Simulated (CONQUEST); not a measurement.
Crystal: PbS.

```
Pb S
1.0
     4.15991    0.00000    0.00000
     0.00000    4.27932    0.00000
     0.00000    0.00000   11.98259
Pb S
4 4
Direct
  0.00000 0.25000 0.13056
  0.50000 0.25000 0.63056
  0.00000 0.75000 0.86944
  0.50000 0.75000 0.36944
  0.00000 0.25000 0.35480
  0.50000 0.25000 0.85480
  0.00000 0.75000 0.64520
  0.50000 0.75000 0.14520
```

Measurements of this composition are mostly on another form, of space group No. 225.

| Quantity | Value |
| --- | --- |
| Program | CONQUEST 1.3 |
| Task | single point |
| Functional | PBE |
| Potentials or basis | PseudoDojo NC PBE, DZ, grid cutoff 120 Ha |
| k mesh | 7 × 6 × 3 |
| Occupations | fermi-dirac, width 0.05 eV |
| Spin | no spin polarisation |

On this cell: pressure 4.0 GPa; largest force 0.893 eV/Å; band gap on the k mesh 1.34 eV.

The same run follows on a disturbed copy (atoms moved at random, drawn with an rms of 0.05 Å):

```xyz
8
Lattice="4.1599 0.0000 0.0000 0.0000 4.2793 0.0000 0.0000 0.0000 11.9826" Properties=species:S:1:pos:R:3 pbc="T T T"
Pb    0.0317    1.0638    1.5255
Pb    2.1117    1.0638    7.5168
Pb    2.0495    3.2216    4.4220
Pb    4.1294    3.2216   10.4133
S     0.0610    1.0576    4.1918
S     2.1410    1.0576   10.1831
S     2.0514    3.2188    1.7384
S     4.1313    3.2188    7.7297
```

Problem. What does the disturbed cell give?

Solution. The energy moves by +4.3 meV/atom; pressure 4.1 GPa; largest force 0.946 eV/Å; band gap on the k mesh 1.27 eV.

Forces on the atoms (eV/Å):
```
Pb  -0.121  0.047 -0.937
Pb  -0.121  0.047 -0.937
Pb   0.161 -0.058  0.836
Pb   0.161 -0.058  0.836
S   -0.227  0.058  0.646
S   -0.227  0.058  0.646
S    0.201 -0.054 -0.549
S    0.201 -0.054 -0.549
```

Stress tensor (GPa, compression positive):
```
 2.76 -0.08  0.05
-0.08  3.23  0.05
 0.05  0.05  6.27
```

Caveats: the atomic basis is small; spin-orbit coupling is left out, which as a rule narrows the gap of such compounds by several tenths of an eV; an odd mesh through Γ misses points on the zone boundary, where band edges often lie; the basis of atomic orbitals isn't converged, which shifts pressures, moduli and gaps; the box holds several primitive cells, so bands are folded and the points are those of the box's own zone (some runs); this functional lacks dispersion, which binds the layers, so the pressure and a relaxed spacing across them are unreliable (some runs).

Of two timed runs behind this (PBE single point), the shorter needed 39 s of wall time and the longer 41 s, on one thread of Intel Xeon Platinum 8375C (Ice Lake). Launch command: `Conquest`. The hosts were shared, so the times are rough.
